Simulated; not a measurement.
# Trial structures of LaOF

LaOF was placed in 6 structures, taken from a database of computed structures, borrowed from other compounds or built from prototypes, and relaxed with PBEsol and then r2SCAN+rVV10 in a PAW code, symmetry kept. Energies are static, from a final single point; gaps are the least over its mesh and special points. Computed values for non-magnetic cells; some structures come from databases, others from prototypes and may be hypothetical.

| start | ends in | volume (Å³/atom) | energy, r2SCAN+rVV10 (meV/atom) | gap, r2SCAN+rVV10 (eV) | shaken (PBEsol) |
| --- | --- | --- | --- | --- | --- |
| database cell R-3m (6 atoms) | R-3m | 15.78 | 0 | 4.63 | returns (6 atoms) |
| CrClO type (No. 59) | P4/nmm | 15.96 | 2 | 5.02 | returns (6 atoms) |
| database cell P4/nmm (6 atoms) | P4/nmm | 15.96 | 2 | 5.02 | returns (6 atoms) |
| PbFCl type | P4/nmm | 15.66 | 91 | 4.62 | falls 91 meV |
| AlClO type (No. 59) | P4/nmm | 15.96 | 2 | 5.02 | returns (6 atoms) |
| LiBC type (No. 194) | P6_3/mmc | 13.32 | 1088 | 0.15 | falls 965 meV |

Energies count from the lowest cell; the last column tells what a randomly displaced small cell does when relaxed without symmetry, which tests only the distortions that fit it.

The two lowest cells, from database cell R-3m (6 atoms) and database cell P4/nmm (6 atoms), differ by 2 meV an atom, too little for a functional to decide. With PBEsol some shaken cells land within 15 meV an atom of the lowest symmetric one. Other structures, not tried here, could lie lower.

The start from CrClO type (No. 59), AlClO type (No. 59) relaxes into the same structure as database cell P4/nmm (6 atoms). The falls are PBEsol's, in meV an atom on the shaken cell's own mesh; a cell that falls isn't a minimum, and its place in the table may change once it distorts.

The cells in order of energy (the first three):
- database cell R-3m (6 atoms): R-3m, 15.78 Å³ an atom. La is surrounded by 4 O at 2.41 Å and 4 F at 2.57–2.59 Å; O is surrounded by 4 La at 2.41 Å; F is surrounded by 4 La at 2.57–2.59 Å.
- database cell P4/nmm (6 atoms): P4/nmm, 15.96 Å³ an atom. La has 4 O at 2.39 Å and 4 F at 2.61 Å; O has 4 La at 2.39 Å; F has 4 La at 2.61 Å.
- PbFCl type: P4/nmm, 15.66 Å³ an atom. O has 4 La at 2.34 Å; La has 4 O at 2.34 Å and 1 F at 2.45 Å; F has 1 La at 2.45 Å.

The lowest symmetric cell:
```yaml
crystal:
  lattice:
    - [2.01798, 1.16508, 6.71227]
    - [-2.01798, 1.16508, 6.71227]
    - [0.00000, -2.33016, 6.71227]
  atoms:
    - { symbol: La, position: [0.74208, 0.74208, 0.74208] }
    - { symbol: La, position: [0.25792, 0.25792, 0.25792] }
    - { symbol: O, position: [0.62262, 0.62262, 0.62262] }
    - { symbol: O, position: [0.37738, 0.37738, 0.37738] }
    - { symbol: F, position: [0.87046, 0.87046, 0.87046] }
    - { symbol: F, position: [0.12954, 0.12954, 0.12954] }
```

The runs are scalar-relativistic, without spin-orbit coupling.

Wall-clock times with 6 atoms in the input: r2SCAN+rVV10 single point (6 runs), 15 to 44 s each; PBEsol relaxation (12 runs), 13 s to 4.5 min each; r2SCAN+rVV10 relaxation (6 runs), 50 s to 1.9 min each. They ran on 2 threads of various Arm Neoverse and Intel Xeon processors. Launch command: `dft run input.yaml --threads 2 --pin off --max-ram 2211MiB --backend cpu --events-out ev --progress --plain --runs-dir out`. This isn't a like-for-like benchmark. The hosts were shared, so the times are rough. The program was a development build.
